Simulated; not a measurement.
**SnPd3 (Atokite): further runs on the relaxed cell**

An exercise on one series of results from a longer session: the logs are not shown, and one member is left open.

Computed with an electronic-structure code (DFT PBE, scalar-relativistic, plane waves, PAW, unless a step's input says otherwise).

2 further runs of the same task are left out: 2 set aside as unsound or not needed.

## The structure to begin with

It takes space group Pm-3m (No. 221, cubic). Conventional cell: a = 4.039 Å, b = 4.039 Å, c = 4.039 Å, α = 90.00°, β = 90.00°, γ = 90.00°. Sn (site symmetry m-3m) is surrounded by 12 Pd at 2.86 Å. Around Pd (site symmetry 4/mmm) lie 4 Sn at 2.86 Å and 8 Pd at 2.86 Å.

Coordinates:

```xyz
4
Lattice="4.0394 0.0000 0.0000 0.0000 4.0394 0.0000 0.0000 0.0000 4.0394" Properties=species:S:1:pos:R:3 pbc="T T T"
Sn    0.0000    0.0000    0.0000
Pd    2.0197    2.0197    0.0000
Pd    0.0000    2.0197    2.0197
Pd    2.0197    0.0000    2.0197
```

It is the result of an earlier relaxation at this level (volume 16.48 Å³/atom; gap on the mesh: none (metal)).

The first run:

Contents of input.yaml:

```yaml
crystal:
  lattice:
    - [4.039363594, 0.0, 0.0]
    - [0.0, 4.039363594, 0.0]
    - [0.0, 0.0, 4.039363594]
  atoms:
    - { symbol: Sn, position: [0.0, 0.0, 0.0] }
    - { symbol: Pd, position: [0.5, 0.5, 0.0] }
    - { symbol: Pd, position: [0.0, 0.5, 0.5] }
    - { symbol: Pd, position: [0.5, 0.0, 0.5] }
basis:
  ecutwfc: 420
kpoints:
  mp_grid: { grid: [10, 10, 10] }
  band_path:
    path:
      - [[0.0, 0.0, 0.0], [0.0, 0.5, 0.0], [0.5, 0.5, 0.0], [0.0, 0.0, 0.0], [0.5, 0.5, 0.5], [0.0, 0.5, 0.0]]
      - [[0.5, 0.5, 0.5], [0.5, 0.5, 0.0]]
    npoints: 14
hamiltonian:
  xc: pbe
scf:
  occupations: { method: gaussian, width: 0.1 }
  n_extra_bands: 10
output:
  forces: true
  stress: true
  eigenvalues: true
  populations: true
  dos: { projected: true, de: 0.02, nscf_kmesh: { grid: [15, 15, 15] } }
  bader: true
```

Run with:

```
$ dft run input.yaml --threads 1 --pin off --max-ram 2560MiB --backend cpu --events-out ev --progress --plain --runs-dir out
```

Steps of the session up to this table: Static run: bands, density of states and charges; The cell as listed, for comparison; The cell scaled to 0.97 of its volume; Volume × 1.03; Volume × 0.94; The cell scaled to 1.06 of its volume; The cell scaled to 0.91 of its volume; Point at V/V0 = 1.10; Volume × 0.88.

One of the session's tables, all rows but one given; the rest of the session is left out.

It belongs to the step «Energy against volume». 

```
volume (Å³/atom)  energy above the lowest point (meV/atom)  pressure (GPa)
          14.500                                     145.3           27.00
          14.994                                      76.0           18.20
          15.488                                      31.5           10.93
          15.983                                       7.4            4.93
          16.477                                       0.0            0.00
          16.971                                       6.5           -4.07
          17.466                                         ?               ?
          18.125                                      62.4          -10.96
```

**Question.** Estimate the row for volume (Å³/atom) = 17.466.

Worked estimate for «energy above the lowest point (meV/atom)». A straight line through the neighbours (16.971, 6.5) and (18.125, 62.4) gives 6.5 + (62.4 − 6.5) × (17.466 − 16.971) / (18.125 − 16.971) = 30.5; a parabola fitted to 3 rows on both sides gives 23.5.

**Answer.** energy above the lowest point (meV/atom): 24.3; pressure (GPa): -7.42. In «energy above the lowest point (meV/atom)» the line misses by +6.2 and the parabola by -0.8.

Wall times with 4 atoms in the input, where recorded: PBE single point (9 runs), 6.3 to 39 s each; PBE cell relaxation, 40 s. They ran on one thread (processor not recorded). Each time covers all that its run computed. The program was a development build.
